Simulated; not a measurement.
## Stress against strain in ZrIr

```yaml
crystal:
  lattice:
    - [3.31800, 0.00000, 0.00000]
    - [0.00000, 3.31800, 0.00000]
    - [0.00000, 0.00000, 3.31800]
  atoms:
    - { symbol: Zr, position: [0.50000, 0.50000, 0.50000] }
    - { symbol: Ir, position: [0.00000, 0.00000, 0.00000] }
```

Atom numbers follow the list: Zr1, Ir2.

The cell comes from COD entry 1523583, which wasn't checked; take it as a given geometry.

Spin polarisation is left out, and whether a magnetic state lies lower isn't shown here.

No spin–orbit coupling, which matters for the heavy atoms here.

Computed with DFT, PBEsol, all-electron LAPW, scalar-relativistic.

The runs use a Γ-centred 10×10×10 k mesh, Fermi–Dirac smearing of 0.05 eV, basis error target 0.25 meV/atom, no spin polarisation.

The strain is applied along the Cartesian axes of the cell as listed (the other components stay zero). Fractional coordinates are held (clamped ions).

σ is the change of stress from the unstrained cell, whose pressure is -8.60 GPa (positive in compression); in σ tension is positive, so slopes are stress–strain coefficients at that pressure. In a metal the k mesh adds noise.

Only quantities that a quadratic follows smoothly over the whole series are listed; rougher ones are left out.

```
εxx = εyy  σzz (GPa)  σxx (GPa)
  -0.0200      -7.42      -7.62
   0.0000       0.00       0.00
   0.0100       3.14       3.23
   0.0200       5.70       6.28
```

(1) Fit the series and read off the stiffness at zero strain.

(2) One run, at εxx = εyy = -0.0100, is withheld. Predict its row.

Answers

(1) Least-squares fits y = p0 + p1 x + p2 x² to the rows give σzz (GPa): p1 = 329, p2 = -2200; σxx (GPa): p1 = 347, p2 = -1600. So 2 C12 = 329 GPa and C11 + C12 = 347 GPa.

(2) The fits give -3.47, -3.66; the run gave -3.60, -3.56.

Timing: 5 timed runs behind this (inputs of 2 atoms) needed 47 to 67 s of wall time each (median 66 s), on one thread of Arm Neoverse V2 or Intel Xeon Platinum 8375C (Ice Lake). Launch command: `dft run input.yaml --threads 1 --pin off --max-ram 3072MiB --backend cpu --events-out ev --progress --plain --runs-dir out`. The hosts were shared with other jobs. The program was a development build.
